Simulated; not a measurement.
**Ag2GeS3: a short molecular-dynamics run**

Aim: set Ag2GeS3 (a database structure, 12 atoms, not relaxed) in motion for 20 steps of 3 fs under a Langevin thermostat and barostat at 2000 K and 0 GPa, and see how temperature, energy and positions respond.

Program: an electronic-structure code. Level of theory: DFT PBE+U, plane waves, PAW, scalar-relativistic, no spin polarisation. These are calculated values, not measurements.

## 1. The system as given

The cell holds 12 atoms (Ag4Ge2S6): a = 6.856 Å, b = 6.856 Å, c = 6.325 Å, α = 90.00°, β = 90.00°, γ = 61.96°.

Coordinates:

```xyz
12
Lattice="5.8780 3.5290 0.0000 5.8780 -3.5290 0.0000 0.0000 0.0000 -6.3252" Properties=species:S:1:pos:R:3 pbc="T T T"
Ag    7.6649    2.4421   -0.1708
Ag    4.0911   -2.4421   -3.3334
Ag    4.0911    2.4421   -0.1708
Ag    7.6649   -2.4421   -3.3334
S     5.8780   -1.2775   -4.3580
S     5.8780    1.2775   -1.1955
S     7.5473    2.1597   -3.7698
S     4.2086   -2.1597   -0.6072
S     4.2086    2.1597   -3.7698
S     7.5473   -2.1597   -0.6072
Ge    5.8780   -0.6705   -0.3036
Ge    5.8780    0.6705   -3.4662
```

## 2. Dynamics

Input file input.yaml:

```yaml
crystal:
  lattice:
    - [5.877989, 3.528987, 0.0]
    - [5.877989, -3.528987, 0.0]
    - [0.0, 0.0, -6.325157]
  atoms:
    - { symbol: Ag, position: [0.998, 0.306, 0.027] }
    - { symbol: Ag, position: [0.002, 0.694, 0.527] }
    - { symbol: Ag, position: [0.694, 0.002, 0.027] }
    - { symbol: Ag, position: [0.306, 0.998, 0.527] }
    - { symbol: S, position: [0.319, 0.681, 0.689] }
    - { symbol: S, position: [0.681, 0.319, 0.189] }
    - { symbol: S, position: [0.948, 0.336, 0.596] }
    - { symbol: S, position: [0.052, 0.664, 0.096] }
    - { symbol: S, position: [0.664, 0.052, 0.596] }
    - { symbol: S, position: [0.336, 0.948, 0.096] }
    - { symbol: Ge, position: [0.405, 0.595, 0.048] }
    - { symbol: Ge, position: [0.595, 0.405, 0.548] }
kpoints:
  mp_grid: { grid: [3, 3, 3] }
magnetization:
  spin_polarized: false
scf:
  occupations: { method: fermi_dirac, width: 0.05 }
  n_extra_bands: 4
hamiltonian:
  pseudopotentials: { kind: paw }
  xc: pbe
  hubbard: { sites: [{ species: Ag, l: d, u_eff: 5.0 }], double_counting: fll }
basis:
  ecutwfc: 420
md:
  timestep: 3.0
  n_steps: 20
  ensemble: npt_langevin
  temperature: 2000.0
  initial_velocities: maxwell_boltzmann
  seed: 224311
  pressure: 0.0
```

Command:

```bash
$ dft run input.yaml --threads 2 --pin off --max-ram 2560MiB --backend cpu --events-out ev --progress --plain --runs-dir out
```

The log of the run, cut to the lines that bear on the results:

```text
Warning: md: disabling space-group detection — thermal motion breaks the input geometry's symmetry, so no spatial operation reduces the k-mesh or symmetrises the density; time reversal is kept, so that k and −k are solved as one point where they differ and the mesh holds both, and exact [...]
Warning: RAYON_NUM_THREADS=2 ignored (pool sized by the plan → 2); use --threads N
Ag: projections on atomic orbitals take those of the free atom [Ar 3d10] 4s2 4p6 4d10 5s1, of charge +0.00 (hamiltonian.pseudopotentials.projection_atoms); the dataset's partial waves leave at most 1.2e-5 of an orbital's norm unspanned inside its sphere
S: projections on atomic orbitals take those of the free atom [Ne] 3s2 3p4, of charge +0.00 (hamiltonian.pseudopotentials.projection_atoms); the dataset's partial waves leave at most 1.6e-7 of an orbital's norm unspanned inside its sphere
Ge: projections on atomic orbitals take those of the free atom [Ar] 3d10 4s2 4p2, of charge +0.00 (hamiltonian.pseudopotentials.projection_atoms); the dataset's partial waves leave at most 1.2e-6 of an orbital's norm unspanned inside its sphere
scf.n_extra_bands = 4 over 70 filled bands (N_el = 140.0): the run solves 74 bands
[...]
Pseudopotentials: kind: paw
Pseudopotential: Ag, paw, valence charge 19, recommended cutoff 420 eV (normal), Ag.paw
Pseudopotential: S, paw, valence charge 6, recommended cutoff 420 eV (normal), S.paw
Pseudopotential: Ge, paw, valence charge 14, recommended cutoff 420 eV (normal), Ge.paw
Functional definition: PBE
[...]
Crystal: 12 atoms, lattice volume = 262.410 Å³
Basis set: ecut = 420 eV (smoothed over ±3.0 %; plane waves to 437.0 eV, density to 1747.9 eV), 5449 PW (Γ), exchange–correlation on 96×96×90 points (8 copies of the dense FFT grid, shifted against one another)
Bands: 74, of which v1, the nominal top of the filled ones, is band 70 counted from 1 (69 counted from 0)
Symmetry: 1 space group operations
k-points: 14 of 27 (time reversal used)
[...]
SCF iter   1: F=—  HF=-44364.662796 eV  |F-HF|=—  |Δ(HF+E_count)|=         —  Δρ=3.28e-2  dr2=4.43e0  ethr=3.10e-3  ⟨swp⟩=5.9  Hψ=3784  notcnv=0
[...]
md step     0: t =     0.00 fs  T =  1833.3 K  F+E_penalty+E_count = -44363.62269985 eV  E_kin = 2.843720 eV  conserved = -44361.73893487 eV  P_inst = 5.9323 GPa  V = 262.4099 Å³  selection 1  (10 SCF iters)
[...]
md step     1: t =     3.00 fs  T =  1951.7 K  F+E_penalty+E_count = -44363.53098263 eV  E_kin = 3.027298 eV  conserved = -44361.73594237 eV  P_inst = 5.7457 GPa  V = 262.3943 Å³  selection 1  (8 SCF iters)
[...]
```

## 3. More of the same log

The log, continued, cut to the lines that bear on the results:

```text
SCF iter   1: F=—  HF=-44363.409758 eV  |F-HF|=—  |Δ(HF+E_count)|=         —  Δρ=2.50e-3  dr2=1.25e-2  ethr=7.82e-6  ⟨swp⟩=2.6  Hψ=5586  notcnv=0
[...]
md step     2: t =     6.00 fs  T =  2004.9 K  F+E_penalty+E_count = -44363.40746876 eV  E_kin = 3.109912 eV  conserved = -44361.73607708 eV  P_inst = 5.7434 GPa  V = 262.4044 Å³  selection 1  (8 SCF iters)
[...]
md step     6: t =    18.00 fs  T =  1945.6 K  F+E_penalty+E_count = -44363.10064310 eV  E_kin = 3.017810 eV  conserved = -44361.73078708 eV  P_inst = 6.3483 GPa  V = 263.2413 Å³  selection 1  (6 SCF iters)
[...]
md step    10: t =    30.00 fs  T =  2739.8 K  F+E_penalty+E_count = -44363.80198673 eV  E_kin = 4.249759 eV  conserved = -44361.73292326 eV  P_inst = 6.8486 GPa  V = 264.1114 Å³  selection 1  (8 SCF iters)
[...]
  atom   5  S     -0.10187581    -1.83466130    -0.18115347
  atom   6  S      0.18899754     0.91615352    -0.25348014
  atom   7  S      2.24170515     2.21620580    -0.91122947
  atom   8  S     -1.03608296    -1.39017455     0.40206805
[...]
--- Stress (GPa, compression-positive) ---
        6.857578       1.522640      -0.240720
        1.522640       2.626247       1.542006
       -0.240720       1.542006       2.401347
  P = ⅓ Tr σ = 3.9617 GPa (39.617 kbar)
Occupation matrices written to <dir>
--- MD trajectory: 20 steps, t = 0.0 → 60.0 fs ---
  final state: T = 2007.2 K   F+E_penalty+E_count = -44364.74164474 eV   E_kin = 3.113348 eV
  conserved energy: peak-to-peak 8.676e-3 eV (7.230e-4 eV/atom) over 60.0 fs
  cell: V = 270.3581 Å³ at the end; means of 21 rows, the approach among them: V = 265.0740 Å³, P_inst = 6.1885 GPa
  mean static stress (GPa): xx 5.6806  yy 2.5519  zz 5.9791  yz 1.0042  xz -0.5602  xy -0.2506
  the result is of one more SCF, on plane waves selected at the last cell: its energy does not rank with the rows'
```

Run time: 6.7 min. Hardware: 2 threads of Arm Neoverse V1, shared host; peak memory 1.1 GiB.

## 4. Frames and traces

One step in 2; energies are changes from step 0; msd is the mean square displacement from the start, the centre of mass held:

```csv
time (fs),T (K),potential energy change (meV/atom),conserved energy change (meV/atom),volume (Å³/atom),pressure (GPa),msd S (Å²),msd Ge (Å²),msd Ag (Å²)
0.0,1833,0.0,0.00,21.87,5.9,0.000,0.000,0.000
6.0,2005,17.9,0.24,21.87,5.7,0.006,0.002,0.001
12.0,1748,39.1,0.63,21.90,5.9,0.022,0.008,0.006
18.0,1946,43.5,0.68,21.94,6.3,0.040,0.021,0.013
24.0,2626,20.5,0.50,21.96,7.0,0.059,0.039,0.026
30.0,2740,-14.9,0.50,22.01,6.8,0.083,0.061,0.045
36.0,2825,-47.2,0.42,22.08,6.7,0.111,0.086,0.068
42.0,2824,-74.4,0.22,22.18,6.4,0.147,0.111,0.093
48.0,2416,-94.4,0.21,22.30,5.9,0.188,0.135,0.118
54.0,2380,-95.2,0.36,22.41,5.8,0.227,0.157,0.143
60.0,2007,-93.2,0.50,22.53,5.2,0.262,0.178,0.171
```

time (fs), T (K) and a bar:
```
      0.0       1833 ##
      3.0       1952 #####
      6.0       2005 #######
      9.0       1865 ###
     12.0       1748 
     15.0       1973 ######
     18.0       1946 #####
     21.0       2224 #############
     24.0       2626 #######################
     27.0       2747 ###########################
     30.0       2740 ###########################
     33.0       2869 ##############################
     36.0       2825 #############################
     39.0       2735 ##########################
     42.0       2824 #############################
     45.0       2689 #########################
     48.0       2416 ##################
     51.0       2166 ###########
     54.0       2380 #################
     57.0       2207 ############
     60.0       2007 #######
```

Pair distribution over the second half of the run:

```csv
r (Å),g Ag–S
0.68,0.00
0.84,0.00
1.00,0.00
1.16,0.00
1.32,0.00
1.48,0.00
1.64,0.00
1.80,0.00
1.96,0.00
2.12,0.26
2.28,2.01
2.44,2.86
2.60,5.28
2.76,1.89
2.92,0.50
```

First peaks of g(r) (not always the tallest), and, where a minimum follows, the mean number of second-named atoms round a first-named one up to the next minimum:

```csv
pair,peak (Å),height,minimum (Å),neighbours
Ag–S,2.60,5.3,-,-
```

## 5. Frames from the trajectory

Positions (Å) and forces (eV/Å):

```xyz
12
Lattice="5.878 3.529 0.000 5.878 -3.529 0.000 0.000 0.000 -6.325" Properties=species:S:1:pos:R:3:forces:R:3 pbc="T T T" time_fs=6.0 T=2005 dE=0.2152
Ag    7.661    2.471   -0.208    1.493    0.220    1.100
Ag    4.122   -2.464   -3.312   -1.612   -0.214    1.100
Ag    4.095    2.450   -0.191   -1.270    0.041    0.934
Ag    7.640   -2.467   -3.318    1.177    0.069    0.667
S     5.827   -1.348   -4.322    0.525    1.977   -0.865
S     5.902    1.337   -1.173   -0.265   -1.944   -0.437
S     7.615    2.179   -3.738    0.128   -1.661   -0.891
S     4.155   -2.198   -0.673   -0.134    1.722   -0.400
S     4.191    2.194   -3.760   -0.587   -1.598   -0.861
S     7.543   -2.159   -0.691    0.823    1.164   -0.422
Ge    5.911   -0.696   -0.295   -0.635   -2.649    0.074
Ge    5.853    0.689   -3.457    0.357    2.874    0.001
12
Lattice="5.883 3.532 0.000 5.883 -3.532 0.000 0.000 0.000 -6.330" Properties=species:S:1:pos:R:3:forces:R:3 pbc="T T T" time_fs=15.0 T=1973 dE=0.5407
Ag    7.675    2.512   -0.272    1.716    0.405    1.232
Ag    4.157   -2.499   -3.281   -2.317   -0.637    1.305
Ag    4.097    2.460   -0.221   -1.358    0.150    1.027
Ag    7.629   -2.513   -3.285    1.018    0.228    0.093
S     5.768   -1.417   -4.264    1.577    3.307   -1.732
S     5.914    1.395   -1.173   -0.406   -2.997   -0.278
S     7.695    2.175   -3.704   -0.404   -1.820   -1.129
S     4.091   -2.214   -0.791    0.404    1.833    0.398
S     4.156    2.208   -3.763   -0.626   -1.643   -1.066
S     7.570   -2.125   -0.823    0.934    0.821    0.305
Ge    5.960   -0.758   -0.273   -1.347   -1.572    0.000
Ge    5.819    0.758   -3.450    0.809    1.926   -0.156
12
Lattice="5.886 3.534 0.000 5.886 -3.534 0.000 0.000 0.000 -6.334" Properties=species:S:1:pos:R:3:forces:R:3 pbc="T T T" time_fs=24.0 T=2626 dE=0.2455
Ag    7.703    2.584   -0.319    1.182    0.288    0.927
Ag    4.185   -2.537   -3.219   -1.885   -0.833    0.354
Ag    4.105    2.484   -0.250   -1.211    0.314    1.038
Ag    7.616   -2.568   -3.252    0.749   -0.158   -0.842
S     5.757   -1.385   -4.224    1.492    3.051   -1.915
S     5.898    1.384   -1.209    0.051   -3.007    0.461
S     7.732    2.096   -3.693   -0.627   -1.272   -1.308
S     4.054   -2.185   -0.892    0.703    1.653    1.609
S     4.100    2.176   -3.768   -0.661   -1.192   -1.296
S     7.638   -2.042   -0.956    0.840    0.477    1.338
Ge    5.984   -0.849   -0.254   -1.712   -0.661   -0.196
Ge    5.792    0.823   -3.461    1.078    1.340   -0.169
12
Lattice="5.891 3.537 0.000 5.891 -3.537 0.000 0.000 0.000 -6.339" Properties=species:S:1:pos:R:3:forces:R:3 pbc="T T T" time_fs=30.0 T=2740 dE=-0.1793
Ag    7.730    2.640   -0.347    0.816    0.173    0.741
Ag    4.198   -2.574   -3.169   -1.122   -0.886   -0.798
Ag    4.116    2.503   -0.266   -0.935    0.331    0.901
Ag    7.617   -2.615   -3.240    0.439   -0.585   -1.551
S     5.769   -1.328   -4.221    0.993    2.164   -1.654
S     5.911    1.336   -1.222    0.139   -2.693    0.787
S     7.767    2.018   -3.715   -0.873   -0.762   -1.338
S     4.054   -2.144   -0.940    0.742    1.461    2.523
S     4.040    2.130   -3.785   -0.422   -0.758   -1.329
S     7.701   -2.000   -1.041    0.440    0.669    2.200
Ge    5.982   -0.920   -0.248   -1.409   -0.334   -0.483
Ge    5.779    0.858   -3.487    1.191    1.220    0.002
12
Lattice="5.897 3.540 0.000 5.897 -3.540 0.000 0.000 0.000 -6.346" Properties=species:S:1:pos:R:3:forces:R:3 pbc="T T T" time_fs=36.0 T=2825 dE=-0.5670
Ag    7.763    2.684   -0.381    0.487    0.114    0.571
Ag    4.214   -2.611   -3.124   -0.539   -1.016   -1.678
Ag    4.130    2.513   -0.280   -0.755    0.379    0.800
Ag    7.611   -2.666   -3.233    0.142   -1.084   -2.088
S     5.779   -1.239   -4.219    0.566    0.848   -1.484
S     5.919    1.279   -1.214    0.246   -2.356    0.807
S     7.783    1.915   -3.770   -0.867   -0.099   -1.245
S     4.063   -2.098   -0.959    0.607    1.172    3.027
S     3.984    2.070   -3.805   -0.143   -0.268   -1.272
S     7.752   -1.956   -1.112    0.071    0.834    2.876
Ge    5.968   -0.992   -0.245   -0.907    0.092   -0.669
Ge    5.778    0.886   -3.514    1.093    1.383    0.356
12
Lattice="5.911 3.549 0.000 5.911 -3.549 0.000 0.000 0.000 -6.361" Properties=species:S:1:pos:R:3:forces:R:3 pbc="T T T" time_fs=45.0 T=2689 dE=-1.0446
Ag    7.819    2.741   -0.414   -0.031    0.115    0.353
Ag    4.239   -2.679   -3.069   -0.103   -1.054   -2.015
Ag    4.147    2.522   -0.293   -0.359    0.405    0.652
Ag    7.610   -2.751   -3.235   -0.071   -1.343   -1.823
S     5.792   -1.110   -4.233    0.135   -1.345   -1.427
S     5.929    1.162   -1.184    0.304   -1.445    0.537
S     7.777    1.739   -3.895   -0.030    1.063   -0.992
S     4.065   -2.013   -0.949    0.298    0.447    2.700
S     3.940    1.994   -3.859    0.048    0.327   -1.029
S     7.818   -1.860   -1.156   -0.291    0.399    2.461
Ge    5.957   -1.082   -0.251   -0.267    0.851   -0.454
Ge    5.798    0.929   -3.557    0.367    1.580    1.038
12
Lattice="5.926 3.558 0.000 5.926 -3.558 0.000 0.000 0.000 -6.377" Properties=species:S:1:pos:R:3:forces:R:3 pbc="T T T" time_fs=54.0 T=2380 dE=-1.1422
Ag    7.865    2.794   -0.420   -0.343    0.126    0.223
Ag    4.252   -2.753   -3.040   -0.037   -0.786   -1.407
Ag    4.159    2.530   -0.298    0.053    0.298    0.524
Ag    7.611   -2.852   -3.261   -0.115   -0.991   -1.034
S     5.773   -1.034   -4.299   -0.106   -2.399   -0.959
S     5.950    1.030   -1.160    0.205   -0.125    0.156
S     7.742    1.582   -4.027    1.886    2.100   -0.995
S     4.094   -1.935   -0.894   -0.633   -0.689    1.271
S     3.901    1.936   -3.906    0.300    0.650   -0.745
S     7.861   -1.788   -1.152   -0.496   -0.384    1.362
Ge    5.954   -1.135   -0.257    0.732    1.381    0.029
Ge    5.829    0.984   -3.596   -1.445    0.817    1.575
12
Lattice="5.937 3.564 0.000 5.937 -3.564 0.000 0.000 0.000 -6.388" Properties=species:S:1:pos:R:3:forces:R:3 pbc="T T T" time_fs=60.0 T=2007 dE=-1.1189
Ag    7.897    2.821   -0.420   -0.524    0.182    0.215
Ag    4.257   -2.806   -3.021   -0.055   -0.608   -1.042
Ag    4.167    2.541   -0.304    0.198    0.250    0.465
Ag    7.622   -2.925   -3.284   -0.117   -0.706   -0.644
S     5.745   -1.039   -4.378   -0.102   -1.835   -0.181
S     5.948    0.941   -1.148    0.189    0.916   -0.253
S     7.752    1.510   -4.123    2.242    2.216   -0.911
S     4.093   -1.899   -0.853   -1.036   -1.390    0.402
S     3.874    1.895   -3.950    0.608    0.752   -0.526
S     7.869   -1.764   -1.130   -0.237   -0.923    0.598
Ge    5.964   -1.165   -0.277    0.891    1.354    0.456
Ge    5.851    1.019   -3.597   -2.057   -0.209    1.423
```

## 6. Results

| quantity | value |
| --- | --- |
| length | 20 steps of 3 fs |
| temperature, first and last step | 1833 and 2007 K |
| temperature, second half | mean 2533 K, from 2007 to 2869 K |
| potential energy, second half | -72 meV/atom from the start |
| largest change of the conserved energy | 0.72 meV/atom |
| volume, first and last step | 21.87 and 22.53 Å³/atom |
| mean square displacement, second half | S 0.169, Ge 0.122, Ag 0.106 Å² |

What this shows: Against a set 2000 K the second half averages 2533 K, going from 2740 to 2007 K over that half. The conserved energy strays from its start by at most 0.72 meV/atom, 0.2 % of the mean kinetic energy, which is good for a step of 3 fs. The farthest move is 0.72 Å against a mean nearest distance of 2.3 Å: a large displacement, and the run is too short to tell whether atoms leave their places. The volume changes by +3.0 % from first to last step, and is still moving at the end, so it is no equilibrium value. Settings off the usual here: hamiltonian.hubbard, scf.n_extra_bands. A run of 60 fs with 12 atoms shows the motion but fixes no equilibrium value.
